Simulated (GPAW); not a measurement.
SmZn in GPAW: convergence with plane-wave cutoff (eV)

Crystal: SmZn.

```xyz
2
Lattice="3.6220 0.0000 0.0000 0.0000 3.6220 0.0000 0.0000 0.0000 3.6220" Properties=species:S:1:pos:R:3 pbc="T T T"
Sm    0.0000    0.0000    0.0000
Zn    1.8110    1.8110    1.8110
```

```yaml
Program: GPAW 26.7.0
Task: convergence study
Functional: LDA
Potentials_or_basis: the program's PAW data sets (release 1.2.1) made for this functional
Cutoff: 300 eV
Basis: pw
k_mesh: 6 × 6 × 6
Occupations: fermi-dirac, width 0.05 eV
Spin: collinear spin, ferromagnetic start
Starting_moments: "[5.0, 0.0] μB"
```

These are the settings of the first run; the series varies plane-wave cutoff (eV), with any setting tied to it.

Hardware: 1 thread of Arm Neoverse V2, with other jobs on the host.

```
plane-wave cutoff (eV)  energy less the tightest run, at zero smearing (meV/atom)  pressure (GPa)  largest site moment (μB)  SCF cycles  CPU time (s)  peak memory (GiB)
                   300                                                     228.44           -4.06                      5.46          14            16               0.16
                   350                                                     153.25           -4.32                      5.48          14            17               0.16
                   400                                                      81.83           -3.98                      5.49          14            26               0.17
                   500                                                      17.81           -2.16                      5.50          14            26               0.18
                   600                                                      12.29           -1.85                      5.50          14            40                0.2
                   700                                                       6.10           -1.94                      5.50          14            48               0.22
                   800                                                       2.38           -1.77                      5.50          14            51               0.23
                  1000                                                       1.16           -1.78                      5.50          14            73               0.27
                  1200                                                       0.00           -1.73                      5.50          14            97               0.32
```

Against the tightest run, the pressure stays within 0.1 GPa from 800 on; the largest site moment stays within 0.02 μB from 400 on. Not settled before the last step: the energy (to 1 meV/atom). The tightest run that finished is the yardstick and may itself not be fully converged.

Caveat, for the tightest run too: one-centre terms of the f shell are cut off; the magnetic or orbital state may not be the lowest. The state reached can hang on the start; a lower one may exist.
